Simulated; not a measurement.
## HfMg$_{3}$: what symmetry allows forces and stress to be

```xyz
4
Lattice="3.0806 0.0000 -0.0216 0.0000 5.1771 0.0000 -0.0413 0.0000 5.7222" Properties=species:S:1:pos:R:3 pbc="T T T"
Mg    0.0049    0.0000    3.8178
Mg    0.0100    2.5886    1.9368
Mg    1.4781    2.5886    4.8492
Hf    1.5050    0.0000    0.8192
```

These are results of DFT PBE, scalar-relativistic, plane waves, PAW, not measurements.

Plane waves to 420 eV, a k mesh through Γ of 14×8×8 on the computed 4-atom cell and Gaussian smearing (0.10 eV); no spin polarisation.

This distorted cell has space group Pm, with 2 operations.

Question: Without a calculation: in which directions can each atom feel a force?

Answer: A force must be left unchanged by every operation that keeps its atom in place, so it lies in the space that those operations leave fixed. Atoms that the group maps onto each other feel forces of one size.
```tsv
atom	site symmetry	operations at the site	equivalent to atom	allowed force (Cartesian)
Mg1	m	2	1	in the plane normal to (0.00, 1.00, 0.00)
Mg2	m	2	2	in the plane normal to (0.00, 1.00, 0.00)
Mg3	m	2	3	in the plane normal to (0.00, 1.00, 0.00)
Hf4	m	2	4	in the plane normal to (0.00, 1.00, 0.00)
```

That leaves 8 independent force components of 12, tied by 2 conditions that the forces sum to zero, so 6 remain. A relaxation in this cell that keeps the symmetry moves the atoms in these directions alone.

Question: And the stress tensor?

Answer: It must be invariant under the point group, which leaves 4 independent components: yz, xy vanish.

Question: Do the computed values obey this?

Answer: Yes. Forces (eV/Å):
```
Mg1 -0.145  0.000 -0.468
Mg2 -0.071  0.000 -0.136
Mg3  0.101  0.000  0.008
Hf4  0.115  0.000  0.596
```

Stress (GPa, compression positive, xx yy zz yz xz xy): -1.56 -1.67 0.64 0.00 0.24 0.00. The program imposes the same operations on density, forces and stress, so this confirms the analysis and is no independent test of the calculation.

Spin–orbit coupling is left out, which can shift energies with elements as heavy as these.

Cost: the PBE single point behind this (4 atoms in its input) took 85 s on one thread (processor not recorded). Launch command: `dft run input.yaml --threads 1 --pin off --max-ram 1331MiB --backend cpu --events-out ev --progress --plain --runs-dir out`. The program was a development build.
